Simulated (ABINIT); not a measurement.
The system is BP.

```
P B
1.0
     3.18832    0.00000    0.00000
    -1.59416    2.76116    0.00000
     0.00000    0.00000    5.29007
P B
2 2
Direct
  0.33333 0.66667 0.37459
  0.66667 0.33333 0.87459
  0.33333 0.66667 0.00041
  0.66667 0.33333 0.50041
```

Measurements of this composition are mostly on another form, of space group No. 216.

Program: ABINIT 10.8.3 (patched build). Alike in all runs: task band structure; no spin polarisation; cell as given; k mesh 10 × 10 × 5; smearing fermi-dirac 0.05 eV. Hardware: 1 thread of Arm Neoverse V1 (shared host).

Order these runs on this cell by their wall time, lowest first.
A. level LDA; potentials or basis JTH PAW LDA v2.0; cutoff (eV) 544; fine-grid cutoff 1088.46 eV
B. level TB-mBJ; potentials or basis JTH PAW LDA v2.0; cutoff (eV) 653; fine-grid cutoff 1251.72 eV
C. level r2SCAN; potentials or basis JTH PAW PBE v2.0; cutoff (eV) 653; fine-grid cutoff 1251.72 eV

A (41 s), C (200 s), B (400 s).
